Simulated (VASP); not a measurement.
# TePd (P6_3/mmc) in VASP: core levels with PBEsol

Aim: the core levels of TePd with PBEsol.

Everything below comes from runs of VASP 6.6.1. Logs are shortened: lines on timing, memory, paths and dates and some standing lists are left out, and cuts for length are marked.

## (1) The structure

It takes space group P6_3/mmc (No. 194, hexagonal). The conventional cell has a = 4.152 Å, b = 4.152 Å, c = 5.672 Å, α = 90.00°, β = 90.00°, γ = 120.00°. Around Te (site symmetry -6m2) lie 6 Pd at 2.79 Å. Pd (site symmetry -3m) has 6 Te at 2.79 Å and 2 Pd at 2.84 Å as nearest neighbours.

## (2) Core levels, PBEsol, collinear spin, ferromagnetic start

INCAR reads:

```
SYSTEM = TePd
PREC = Accurate
ENCUT = 520
EDIFF = 1E-6
ISMEAR = 1
SIGMA = 0.1
LREAL = .False.
LASPH = .True.
NELM = 120
ALGO = Normal
ISIF = 2
LWAVE = .False.
LCHARG = .False.
ISPIN = 2
MAGMOM = 0 0 0 0 0 0 0 0 2 2 2 2 2 2 2 2
LORBIT = 11
LMAXMIX = 4
GGA = PS
ICORELEVEL = 1
KPAR = 4
```

KPOINTS reads:

```
Automatic mesh
0
Gamma
  3 3 3
  0 0 0
```

POSCAR reads:

```
TePd
1.0
   -2.0760500000      3.5958240790      5.6719000000
    4.1521000000      0.0000000000      5.6719000000
    4.1521000000      7.1916481580      0.0000000000
Te Pd
8 8
Direct
    0.2916666667      0.9583333333      0.1875000000
    0.2916666667      0.9583333333      0.6875000000
    0.7916666667      0.4583333333      0.4375000000
    0.7916666667      0.4583333333      0.9375000000
    0.2083333333      0.5416666667      0.0625000000
    0.2083333333      0.5416666667      0.5625000000
    0.7083333333      0.0416666667      0.3125000000
    0.7083333333      0.0416666667      0.8125000000
    0.0000000000      0.0000000000      0.0000000000
    0.0000000000      0.0000000000      0.5000000000
    0.5000000000      0.5000000000      0.2500000000
    0.5000000000      0.5000000000      0.7500000000
    0.2500000000      0.2500000000      0.8750000000
    0.2500000000      0.2500000000      0.3750000000
    0.7500000000      0.7500000000      0.1250000000
    0.7500000000      0.7500000000      0.6250000000
```

Potentials or basis: VASP PAW PBE potentials, release 64 (Te, Pd).

On the command line:

```console
cat potpaw_PBE.64/Te/POTCAR potpaw_PBE.64/Pd/POTCAR > POTCAR
mpirun -np 4 vasp_std > vasp.out
```

OUTCAR:

```text
SYSTEM = TePd
   PREC = Accurate
   ENCUT = 520
   EDIFF = 1E-6
   ISMEAR = 1
   LREAL = .False.
   LASPH = .True.
   NELM = 120
   ISIF = 2
   ISPIN = 2
   LORBIT = 11
   GGA = PS

 ion  position               nearest neighbor table
   1  0.292  0.958  0.188-  11 2.79  15 2.79  13 2.79   9 2.79  14 2.79  10 2.79
   2  0.292  0.958  0.688-  12 2.79  16 2.79  14 2.79  10 2.79   9 2.79  13 2.79
   3  0.792  0.458  0.438-  10 2.79  14 2.79  11 2.79  15 2.79  12 2.79  16 2.79
   4  0.792  0.458  0.938-   9 2.79  13 2.79  12 2.79  16 2.79  15 2.79  11 2.79
   5  0.208  0.542  0.062-   9 2.79  15 2.79  14 2.79  11 2.79  12 2.79  13 2.79
   6  0.208  0.542  0.562-  10 2.79  16 2.79  13 2.79  12 2.79  14 2.79  11 2.79
   7  0.708  0.042  0.312-  11 2.79  14 2.79  10 2.79  16 2.79  15 2.79   9 2.79
   8  0.708  0.042  0.812-  12 2.79  13 2.79   9 2.79  15 2.79  10 2.79  16 2.79
   9  0.000  0.000  0.000-   4 2.79   5 2.79   1 2.79   8 2.79   7 2.79   2 2.79  13 2.84  15 2.84
[... 11 lines left out ...]
  15  0.750  0.750  0.125-   1 2.79   5 2.79   3 2.79   8 2.79   7 2.79   4 2.79   9 2.84  11 2.84

  16  0.750  0.750  0.625-   2 2.79   6 2.79   4 2.79   7 2.79   3 2.79   8 2.79  10 2.84  12 2.84

  LATTYP: Found a base centered monoclinic cell.
 ALAT       =    12.0798068217
 B/A-ratio  =     0.5953446329
 C/A-ratio  =     0.6874447682
 COS(beta)  =    -0.3437223841

  Lattice vectors:

 A1 = (   2.0760500000,  -3.5958240790,  -5.6719000000)
 A2 = (  -4.1521000000,   0.0000000000,  -5.6719000000)
 A3 = (   4.1521000000,   7.1916481580,   0.0000000000)

Analysis of symmetry for initial positions (statically):
=====================================================================
 Subroutine PRICEL returns following result:

  LATTYP: Found a hexagonal cell.
 ALAT       =     4.1521000000
 C/A-ratio  =     1.3660316467
[... 12 lines left out ...]
 Subroutine GETGRP returns: Found  4 space group operations
 (whereof  2 operations were pure point group operations)
 out of a pool of  4 trial point group operations.

The static configuration has the point symmetry S_2 .
 The point group associated with its full space group is C_2h.

Analysis of symmetry for dynamics (positions and initial velocities):
=====================================================================
 Subroutine PRICEL returns following result:

  LATTYP: Found a hexagonal cell.
 ALAT       =     4.1521000000
 C/A-ratio  =     1.3660316467
[... 12 lines left out ...]
 Subroutine GETGRP returns: Found  4 space group operations
 (whereof  2 operations were pure point group operations)
 out of a pool of  4 trial point group operations.

The dynamic configuration has the point symmetry S_2 .
 The point group associated with its full space group is C_2h.

[... 195 lines left out ...]
       3d   -316.1106  4s    -75.6418  4p    -41.3779
  16-  1s -24151.7923  2s  -3518.1419  2p  -3152.8950  3s   -626.5703  3p   -506.5673
       3d   -316.1106  4s    -75.6418  4p    -41.3779

 E-fermi :   9.0675     XC(G=0): -11.2821

 val. band max:        9.0487274175   @ k =  -0.3333   0.0000   0.3333
 cond. band min:       9.1237588784   @ k =   0.3333  -0.0000  -0.0000
 fundamental gap:      0.0750314610
 Fermi energy:         9.0674949151

 spin component 1

 k-point     1 :       0.0000    0.0000    0.0000
  band No.  band energies     occupation
      1      -4.4428      1.00000
      2      -3.0108      1.00000
      3      -3.0108      1.00000
      4      -2.7722      1.00000
      5      -2.7722      1.00000
      6      -2.5816      1.00000
[... 779 lines left out ...]
     75      13.6175      0.00000
     76      13.6667      0.00000
 Fermi energy:         9.0674949151

 spin component 2

 k-point     1 :       0.0000    0.0000    0.0000
  band No.  band energies     occupation
      1      -4.4427      1.00000
      2      -3.0108      1.00000
      3      -3.0108      1.00000
      4      -2.7722      1.00000
      5      -2.7722      1.00000
      6      -2.5816      1.00000
[... 779 lines left out ...]
     75      13.6175      0.00000
     76      13.6667      0.00000
 [bands above 76 left out]

------------------------ aborting loop because EDIFF is reached ----------------------------------------

  FORCE on cell =-STRESS in cart. coord.  units (eV):
  Direction    XX          YY          ZZ          XY          YZ          ZX
  --------------------------------------------------------------------------------------
  -------------------------------------------------------------------------------------
  Total       -1.1431860     -1.3368552     -3.3250457     -0.1677225     -0.0138155     -0.0079765
  in kB       -5.4072030     -6.3232473    -15.7272724     -0.7933176     -0.0653466     -0.0377281
  external PRESSURE =      -9.1525742 kB  Pullay stress =       0.0000000 kB

 VOLUME and BASIS-vectors are now :
 -----------------------------------------------------------------------------
  energy-cutoff  :      520.00
  volume of cell :      338.73
      direct lattice vectors                 reciprocal lattice vectors
    -2.076050000  3.595824079  5.671900000    -0.120420992  0.069525092  0.088153881
     4.152100000  0.000000000  5.671900000     0.120420992 -0.069525092  0.088153881
     4.152100000  7.191648158  0.000000000     0.060210496  0.104287638 -0.044076941

 POSITION                                       TOTAL-FORCE (eV/Angst)
 -----------------------------------------------------------------------------------
      4.15210      2.39722      7.08988        -0.001365      0.000788      0.000000
      6.22815      5.99304      7.08988        -0.001365      0.000788      0.000000
      2.07605      5.99304      7.08988        -0.001365      0.000788      0.000000
      4.15210      9.58886      7.08988        -0.001365      0.000788      0.000000
      2.07605      1.19861      4.25393         0.001365     -0.000788      0.000000
      4.15210      4.79443      4.25393         0.001365     -0.000788      0.000000
[... 8 lines left out ...]
      2.07605      3.59582      8.50785         0.000000      0.000000     -0.000000
      4.15210      7.19165      8.50785         0.000000      0.000000     -0.000000
 -----------------------------------------------------------------------------------
    total drift:                               -0.000000     -0.000000      0.000000

  FREE ENERGIE OF THE ION-ELECTRON SYSTEM (eV)
  ---------------------------------------------------
  free  energy   TOTEN  =       -82.1357008378 eV

  energy  without entropy=      -82.1357285104  energy(sigma->0) =      -82.13571006

 total charge

# of ion       s       p       d       tot
------------------------------------------
    1        1.402   1.819   0.078   3.299
    2        1.402   1.819   0.078   3.299
    3        1.402   1.819   0.078   3.299
    4        1.402   1.819   0.078   3.299
    5        1.402   1.819   0.078   3.299
    6        1.402   1.819   0.078   3.299
[... 8 lines left out ...]
   15        0.422   0.465   8.612   9.500
   16        0.422   0.465   8.612   9.500
--------------------------------------------------
tot         14.596  18.275  69.524 102.394

 magnetization (x)

# of ion       s       p       d       tot
------------------------------------------
    1        0.000   0.000   0.000   0.000
    2        0.000   0.000   0.000   0.000
    3        0.000   0.000   0.000   0.000
    4        0.000   0.000   0.000   0.000
    5        0.000   0.000   0.000   0.000
    6        0.000   0.000   0.000   0.000
[... 8 lines left out ...]
   15       -0.000  -0.000  -0.000  -0.000
   16       -0.000  -0.000  -0.000  -0.000
--------------------------------------------------
tot          0.000   0.000  -0.000   0.000
```

Run time: 2 min. Hardware: 4 MPI ranks of AMD EPYC 9R45 (Zen 5), shared host; peak memory 0.81 GiB.

What came out:

* Free energy: -82.1357 eV
* Pressure: -0.9 GPa
* Band gap on the k mesh: none (metal or under the smearing width)
* Net moment: 0.00 μB per cell
* Valence electrons inside the program's atomic spheres: Te 3.30; Pd 9.50

Stress tensor (GPa, compression positive):
```
-0.54 -0.08  0.00
-0.08 -0.63 -0.01
 0.00 -0.01 -1.57
```

Levels at points of the mesh, in eV from the Fermi level:
Spin up:
| k point | band 59 | band 60 | band 61 | band 62 | band 63 | band 64 | band 65 | band 66 | band 67 | band 68 |
| --- | --- | --- | --- | --- | --- | --- | --- | --- | --- | --- |
| (0.00, 0.00, 0.00) | -1.04 | -1.04 | -0.44 | -0.44 | -0.25 | 0.16 | 0.16 | 0.46 | 0.46 | 0.48 |
Spin down:
```csv
k point,band 59,band 60,band 61,band 62,band 63,band 64,band 65,band 66,band 67,band 68
"(0.00, 0.00, 0.00)",-1.04,-1.04,-0.44,-0.44,-0.25,0.16,0.16,0.46,0.46,0.48
```

Core levels (eV, on the scale of the bands):
| atom | levels |
| --- | --- |
| 1 Te | 1s -31607.8, 2s -4835.4, 2p -4338.8, 3s -951.5, 3p -790.2, 3d -546.5, 4s -151.0, 4p -101.0, 4d -28.4 |
| 2 Te | 1s -31607.8, 2s -4835.4, 2p -4338.8, 3s -951.5, 3p -790.2, 3d -546.5, 4s -151.0, 4p -101.0, 4d -28.4 |
| 3 Te | 1s -31607.8, 2s -4835.4, 2p -4338.8, 3s -951.5, 3p -790.2, 3d -546.5, 4s -151.0, 4p -101.0, 4d -28.4 |
| 4 Te | 1s -31607.8, 2s -4835.4, 2p -4338.8, 3s -951.5, 3p -790.2, 3d -546.5, 4s -151.0, 4p -101.0, 4d -28.4 |
| 5 Te | 1s -31607.8, 2s -4835.4, 2p -4338.8, 3s -951.5, 3p -790.2, 3d -546.5, 4s -151.0, 4p -101.0, 4d -28.4 |
| 6 Te | 1s -31607.8, 2s -4835.4, 2p -4338.8, 3s -951.5, 3p -790.2, 3d -546.5, 4s -151.0, 4p -101.0, 4d -28.4 |

Caveat: the PAW data sets were made with another functional, which shifts forces and pressure a little. Spin-orbit coupling is left out, which matters for the levels of Te.
